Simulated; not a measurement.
Theory: DFT PBE, scalar-relativistic, plane waves, PAW. Settings: cutoff 420 eV, Γ-centred meshes spaced at most about 0.3 Å⁻¹, and about 0.25 Å⁻¹ or finer for metals (2π included), Gaussian smearing. No spin polarisation.

Temperature and zero-point effects are left out.

Task: Which of these relaxed structures of TeRh is the lowest in energy?
A.

Space group Pm-3m (No. 221). a = 3.353 Å, b = 3.353 Å, c = 3.353 Å, α = 90.00°, β = 90.00°, γ = 90.00°
| atom | site | symmetry | x | y | z |
| --- | --- | --- | --- | --- | --- |
| Te | 1a | m-3m | 0.0000 | 0.0000 | 0.0000 |
| Rh | 1b | m-3m | 0.5000 | 0.5000 | 0.5000 |

B.

Space group F-43m (No. 216). a = 5.918 Å, b = 5.918 Å, c = 5.918 Å, α = 90.00°, β = 90.00°, γ = 90.00°
| atom | site | symmetry | x | y | z |
| --- | --- | --- | --- | --- | --- |
| Te | 4a | -43m | 0.0000 | 0.0000 | 0.0000 |
| Rh | 4c | -43m | 0.2500 | 0.2500 | 0.2500 |

Result: B. The other, A, lies 86 meV/atom higher. Forms: B zinc blende type, F-43m; A caesium chloride type, Pm-3m. Counting Te atoms around Rh (those within 1.25 times the shortest such distance or 1.15 times the sum of covalent radii): B has Rh 4; A has Rh 8. Both come from invented guesses. The lowest form computed isn't among them: it has the nickel arsenide type, space group P6_3/mmc (No. 194), 20.3 Å³/atom, is reached from a cell as deposited in COD and lies 237 meV/atom below the best shown.

These runs have no spin–orbit coupling, which can matter for Te. Cells relaxed within their symmetry can be saddle points. Some candidate types were left out of the draw beforehand, so a known form may be missing.
